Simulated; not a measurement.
## Calculated ¹⁷O NMR of the central transition for WO₃

Cell: a computed structure from the Materials Project (it need not be an observed phase).

Space group P-42_1m (No. 113); a = 7.5891, c = 3.8859 Å.

| site | Wyckoff | site symmetry | x | y | z |
| --- | --- | --- | --- | --- | --- |
| W | 4e | ..m | 0.7326 | 0.2326 | 0.0551 |
| O5 | 4e | ..m | 0.7453 | 0.2453 | 0.5110 |
| O9 | 8f | 1 | 0.2508 | 0.0051 | 0.0048 |

One atom of each set is listed.

Level of theory: DFT, r2SCAN, plane waves and PAW, scalar-relativistic, 500 eV cutoff, Γ-centred 3×3×5 k-points, Fermi–Dirac smearing 0.02 eV.

¹⁷O has I = 5/2 and Q = -25.58 mb (Pyykkö 2018); at 11.7 T its Larmor frequency is ν₀ = 67.6 MHz. Only the quadrupole interaction is simulated: positions count from each site's isotropic chemical shift, and J coupling is left out, as are shift anisotropy and dipolar coupling, which fast spinning averages.

Simulated pattern of one O site (fast magic-angle spinning, Gaussian broadening 0.04 kHz):

```tsv
offset (kHz)	height
-1.894	0
-1.836	1
-1.778	6
-1.719	6
-1.661	6
-1.603	7
-1.545	7
-1.487	7
-1.429	7
-1.370	7
-1.312	8
-1.254	9
-1.196	35
-1.138	59
-1.080	87
-1.021	66
-0.963	54
-0.905	49
-0.847	47
-0.789	46
-0.731	46
-0.673	46
-0.614	48
-0.556	50
-0.498	55
-0.440	62
-0.382	81
-0.324	100
-0.265	72
-0.207	47
-0.149	2
-0.091	0
```

(1) Which |C_Q| and η does the pattern imply?

Results:

(1) The pattern spans 1.63 kHz before broadening and its centre of gravity is at -0.729 kHz, which fixes P_Q; the places of the horns and steps fix η. That gives P_Q = 2.86 MHz, |C_Q| = 2.85 MHz and η = 0.14, the values that the calculation gives site O9 (2 W at 1.82–2.01 Å, angle 180°). The other sites have |C_Q| = 1.81 MHz. The sign of C_Q can't be read from the pattern.

The largest force is 0.5 eV/Å, so the atoms aren't at the calculated equilibrium and relaxing them would move these values. Without spin–orbit coupling the gradients at and beside W can be off by some per cent, at some sites by more.

Timing: the run behind this (16 atoms in its input) took 42 s (wall time) on one thread of Arm Neoverse V2. The command was `dft run input.yaml --threads 1 --pin off --max-ram 2560MiB --backend cpu --events-out ev --progress --plain --runs-dir out`. The host was shared, and the program was a development build.
